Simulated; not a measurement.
KNbO3:

```
Nb K O
1.0
     3.99600    0.00000    0.00000
     0.00000    3.99600    0.00000
     0.00000    0.00000    4.06300
Nb K O
1 1 3
Direct
  0.50000 0.50000 0.50000
  0.00000 0.00000 0.01800
  0.00000 0.50000 0.54000
  0.50000 0.00000 0.54000
  0.50000 0.50000 0.04400
```

Measurements of this composition are mostly on another form, of space group No. 38.

Base run:

```yaml
Program: an electronic-structure code
Functional: PBE
Potentials_or_basis: built-in PAW
Cutoff: "420 eV (not typed: the program's choice for these potentials)"
k_mesh: 7 × 7 × 7
Occupations: fermi-dirac, width 0.05 eV
Spin: no spin polarisation
```

Its results: band gap on the k mesh 1.68 eV, indirect (least direct gap 2.44 eV); pressure 3.3 GPa; largest force 0.166 eV/Å.

Problem. The run is repeated on the same cell with these changes: functional from PBE to RPBE; occupations from fermi-dirac, width 0.05 eV to methfessel-paxton, width 0.025 eV. What comes out?

Solution. Band gap on the k mesh 1.71 eV, indirect (least direct gap 2.46 eV); pressure 7.4 GPa; largest force 0.123 eV/Å.

Caveats: odd divisions of the mesh miss points on the zone boundary, where band edges often lie, so the gap on the mesh can be too wide; the PAW data sets come from PBE, with cores solved anew for the run's functional, which leaves a small shift of forces and pressure (some runs).

A k mesh can miss the band edges.

Wall times with 5 atoms in the input: PBE single point, 3.3 s; RPBE single point, 3.5 s. They ran on 2 threads of Arm Neoverse V1. Launch command: `dft run input.yaml --threads 2 --pin off --max-ram 5120MiB --backend cpu --events-out ev --progress --plain --runs-dir out`. Each time covers all that its run computed. The hosts were shared, so the times are rough. The program was a development build.
